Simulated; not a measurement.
# Relaxing SnAs

Computed with DFT PBEsol, scalar-relativistic, plane waves, PAW. (420 eV cutoff, 14×14×14 k-mesh, Gaussian smearing of 0.10 eV, no spin polarisation)

What was changed: relaxed at 50 GPa.

A cell with an odd number of electrons and no spin polarisation is a metal by construction and may be lower with spin.

Other phases may be more stable at this pressure.

Command:

```bash
dft run input.yaml --threads 1 --pin off --max-ram 2560MiB --backend cpu --events-out ev --progress --plain --runs-dir out
```

Input:

```yaml
crystal:
  lattice:
    - [0.0, 2.5938801365, 2.5938801365]
    - [2.5938801365, 0.0, 2.5938801365]
    - [2.5938801365, 2.5938801365, 0.0]
  atoms:
    - { symbol: Sn, position: [0.0, 0.0, 0.0] }
    - { symbol: As, position: [0.5, 0.5, 0.5] }
basis:
  ecutwfc: 420
kpoints:
  mp_grid: { grid: [14, 14, 14] }
hamiltonian:
  xc: pbesol
scf:
  occupations: { method: gaussian, width: 0.1 }
output:
  forces: true
  stress: true
  eigenvalues: true
  write_density: true
  write_potential: true
  elf: true
  volumetric_format: npy
relax:
  adjacent_minimum: "off"
  f_tol: 0.008
  max_steps: 50
  cell: { stress_tol: 0.08, p_target: 50.0 }
```

F is the free energy. Steps run on the plane waves of an earlier cell, but the last one, and at times one on the way, on a freshly chosen basis, so a repeated geometry can differ a little in energy. The relaxation lowers the enthalpy F + PV at the target pressure, so F itself can rise.

At step 2 F + PV rises: a step can overshoot before the optimiser corrects it.

Steps:

| step | F − F(1) (eV) | largest force component (eV/Å) | V (Å³/atom) | P (GPa) |
| --- | --- | --- | --- | --- |
| 1 | 0.0000 | 0.000 | 17.452 | 41.63 |
| 2 | 1.0096 | 0.000 | 15.943 | 67.57 |
| 3 | 0.2925 | 0.000 | 16.935 | 49.34 |
| 4 | 0.3192 | 0.000 | 16.892 | 50.03 |
| 5 | 0.3198 | 0.000 | 16.892 | 50.02 |

Relaxed structure:

```
CELL_PARAMETERS angstrom
0.00000 2.56582 2.56582
2.56582 0.00000 2.56582
2.56582 2.56582 0.00000
ATOMIC_POSITIONS crystal
Sn 0.00000 0.00000 0.00000
As 0.50000 0.50000 0.50000
```

Symmetry: Fm-3m, No. 225, cubic system. Conventional cell: a = 5.132 Å, b = 5.132 Å, c = 5.132 Å, α = 90.00°, β = 90.00°, γ = 90.00°. Around Sn (site symmetry m-3m) lie 6 As at 2.57 Å. Around As (site symmetry m-3m) lie 6 Sn at 2.57 Å.

The run converged. It took 36 s on 1 thread of Arm Neoverse N1, on a shared host, peak memory 0.37 GiB.